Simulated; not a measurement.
A relaxed cell of Al₂GaN₃ is given with its symmetry left out. It was relaxed at this level from a Materials Project cell.

Computed with DFT PBE, scalar-relativistic, plane waves, PAW. Cutoff 420 eV, Γ-centred mesh, Gaussian smearing, no spin polarisation.

```
Al Ga N
1.0
     5.78944   -1.57916    0.00000
     5.78944    1.57916    0.00000
    -1.91606    0.00000    7.22934
Al Ga N
4 2 6
Direct
  0.05579 0.05579 0.61067
  0.11110 0.11110 0.22332
  0.77689 0.77689 0.55557
  0.44610 0.44610 0.88663
  0.72284 0.72284 0.94226
  0.39045 0.39045 0.27844
  0.85270 0.85270 0.81475
  0.51864 0.51864 0.14715
  0.18157 0.18157 0.48502
  0.23524 0.23524 0.09876
  0.90475 0.90475 0.43630
  0.56857 0.56857 0.75633
```

Energies over the elements count from the elements' standard structures at the same level (N₂ as a molecule), with no fitted energy shifts.

Question: Find its symmetry and describe it.

Answer: Cm (No. 8), with Al and Ga ordered on wurtzite sites. Conventional cell: a = 11.579 Å, b = 3.158 Å, c = 7.479 Å, β = 104.8°. Al on its first site is surrounded by 4 N at 1.89–1.92 Å; Al on its second site has 4 N at 1.90–1.92 Å; Ga on its first site is surrounded by 4 N at 1.95–1.98 Å; N on its first site is surrounded by 3 Al at 1.91 Å and 1 Ga at 1.98 Å; 8 more sites not described.

Question: What is its formation energy per atom?

Answer: −1.053 eV/atom. It lies below the elements, which doesn't yet make it stable against other compounds or structures.

Question: Is it a metal?

Answer: No, the gap on the 8×8×4 mesh is 3.14 eV.

The last run used an 8×8×4 mesh (in the run's order of axes) for its 12-atom cell and Gaussian smearing of 0.02 eV. Kohn–Sham gaps at this level usually fall short of measured ones. Symmetry constrained the relaxation, so the result can be a saddle point.

Wall times with 12 atoms in the input, where recorded: PBE single point, 24 s; PBE cell relaxation (2 runs), 2 to 3.5 min each. They ran on one thread of Arm Neoverse V2. Launch command: `dft run input.yaml --threads 1 --pin off --max-ram 2560MiB --backend cpu --events-out ev --progress --plain --runs-dir out`. The times give a sense of scale, and aren't a controlled comparison. The hosts were shared with other jobs. The program was a development build.
